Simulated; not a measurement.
# LiPb: the effect of target pressure

The system is LiPb.

```
Pb Li
1.0
     2.49350    1.43962    2.06267
    -2.49350    1.43962    2.06267
     0.00000   -2.87925    2.06267
Pb Li
1 1
Direct
  0.00000 0.00000 0.00000
  0.50000 0.50000 0.50000
```

Alike in all runs:

| Item | Value |
| --- | --- |
| Program | unnamed code |
| Task | relaxation of cell and atoms |
| Functional | PBE |
| Potentials or basis | built-in PAW |
| Cutoff | 420 eV (not typed: the program's choice for these potentials) |
| k mesh | 8 × 8 × 8 |
| Occupations | fermi-dirac, width 0.05 eV |
| Spin | no spin polarisation |

Each run relaxes the cell or the atoms first.

**Question.** One run gave: relaxed volume 18.65 Å³/atom. Which target pressure did it use?
A. 5 GPa
B. 30 GPa
C. 2 GPa
D. 10 GPa
E. 0 GPa

**Answer.** D.

```csv
target pressure,relaxed volume (Å³/atom)
0 GPa,22.84
2 GPa,21.61
5 GPa,20.23
10 GPa,18.65
20 GPa,16.71
30 GPa,15.44
```

Caveats: the plane-wave basis is chosen anew once the cell has moved, so the energies of steps on either side of that aren't comparable; the volume moved by over 15 % (some runs).

Cost: 6 timed runs behind this (PBE cell relaxation; inputs of 2 atoms) took 3.9 to 7.3 s of wall time each (median 4 s), on 2 threads of Intel Xeon 6975P-C (Granite Rapids). The hosts were shared, and the program was a development build.
